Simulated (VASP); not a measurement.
A run of VASP 6.6.1 is set up as follows.

The input POSCAR:

```
NiO2
1.0
    2.4376995600     -1.4070497400      0.0000000000
    2.4376995600      1.4070497400      0.0000000000
   -3.2146394200      0.0000000000      9.0506183600
Ni O
2 4
Direct
    0.0000000000      0.0000000000      0.0000000000
    0.0000000000      0.0000000000      0.5000000000
    0.7380000000      0.7380000000      0.1155000000
    0.2620000000      0.2620000000      0.3845000000
    0.7380000000      0.7380000000      0.6155000000
    0.2620000000      0.2620000000      0.8845000000
```

File INCAR.step1:

```
SYSTEM = NiO2
PREC = Accurate
ENCUT = 450
EDIFF = 1E-5
ISMEAR = 0
SIGMA = 0.05
LREAL = .False.
LASPH = .True.
NELM = 150
ALGO = Normal
ISIF = 2
LWAVE = .True.
LCHARG = .False.
ISPIN = 2
MAGMOM = 1 1 0 0 0 0
LORBIT = 11
LMAXMIX = 4
NBANDS = 35
GGA = PE
```

File INCAR.step2:

```
SYSTEM = NiO2
PREC = Accurate
ENCUT = 450
EDIFF = 1E-7
ISMEAR = 0
SIGMA = 0.05
LREAL = .False.
LASPH = .True.
NELM = 150
ALGO = Normal
ISIF = 2
LWAVE = .False.
LCHARG = .False.
ISPIN = 2
MAGMOM = 1 1 0 0 0 0
LORBIT = 11
LMAXMIX = 4
GGA = PE
LHFCALC = .True.
HFSCREEN = 0.2
PRECFOCK = Fast
NBANDS = 35
ISTART = 1
```

KPOINTS

```
Automatic mesh
0
Gamma
  4 4 2
  0 0 0
```

Potentials or basis: VASP PAW PBE potentials, release 64 (Ni, O).

Run with:

```sh
$ cat potpaw_PBE.64/Ni/POTCAR potpaw_PBE.64/O/POTCAR > POTCAR
$ cp INCAR.step1 INCAR
$ mpirun -np 1 vasp_std > vasp.out
$ cp INCAR.step2 INCAR
$ mpirun -np 1 vasp_std > vasp.out
```

(1) Predict the net moment.

(2) Estimate the largest force.

## Answers

(1) 0.00 μB per cell.

(2) 2.544 eV/Å.

Caveat: the k mesh is coarse (spacing up to 0.65 Å⁻¹), so the values aren't converged, least of all with exact exchange; the PAW data sets were made with another functional, which shifts forces and pressure a little.

The HSE06 single point behind this (6 atoms in its input) took 31 min of wall time on one MPI rank of Intel Xeon 6975P-C (Granite Rapids). The host was shared with other jobs.
